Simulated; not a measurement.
# SiO$_{2}$ (P3_121), random displacements

Method: DFT PBE, scalar-relativistic, plane waves, PAW. The runs took a 420 eV cutoff, a Γ-centred 6×6×4 mesh and Gaussian smearing (0.05 eV). No spin polarisation. Energies are free energies at this smearing, counted from the undisturbed cell; pressure is positive in compression.

Zero of the scan (relaxed at this level):

```
Si O
1.0
     5.02014    0.00000    0.00000
    -2.51007    4.34757    0.00000
     0.00000    0.00000    5.50896
Si O
3 6
Direct
  0.47651 0.00000 0.33333
  0.00000 0.47651 0.66667
  0.52349 0.52349 0.00000
  0.41446 0.25578 0.20544
  0.74422 0.15869 0.53877
  0.84131 0.58554 0.87211
  0.25578 0.41446 0.79456
  0.15869 0.74422 0.46123
  0.58554 0.84131 0.12789
```

The atoms are displaced (Å, in the unstrained cell):

```csv
atom,ux,uy,uz
Si1,0.125,-0.261,-0.070
Si2,-0.031,-0.288,-0.150
Si3,0.046,0.195,0.023
O4,-0.005,0.075,0.190
O5,-0.197,-0.004,-0.011
O6,0.214,-0.054,0.046
O7,-0.200,0.193,-0.111
O8,-0.039,-0.143,-0.064
O9,0.086,0.287,0.147
```

Strain (Voigt, engineering shear): (-0.0114, 0.0101, 0.0137, -0.0229, 0.0039, -0.0168).

Question: What are the energy change, the stress and the forces?

Answer: ΔE = 1026.6 meV/atom; stress (xx, yy, zz, yz, xz, xy; compression positive) (27.66, -0.66, 20.84, 18.37, -15.13, 4.47) GPa; gap on the mesh 3.40 eV.
| atom | Fx (eV/Å) | Fy | Fz |
| --- | --- | --- | --- |
| Si1 | -23.11 | 6.71 | 20.14 |
| Si2 | 0.85 | 13.32 | 3.32 |
| Si3 | 1.43 | -4.45 | -0.48 |
| O4 | -0.19 | 1.48 | -2.81 |
| O5 | -4.58 | -10.93 | -3.95 |
| O6 | -4.99 | 0.46 | 0.92 |
| O7 | 10.32 | 0.41 | 5.71 |
| O8 | 0.94 | -0.09 | -1.52 |
| O9 | 19.33 | -6.90 | -21.32 |

Cost: 1 run of about 1.4 core-minutes, on Intel Xeon Processor @ 2.50GHz (Skylake/Cascade Lake) (shared hosts).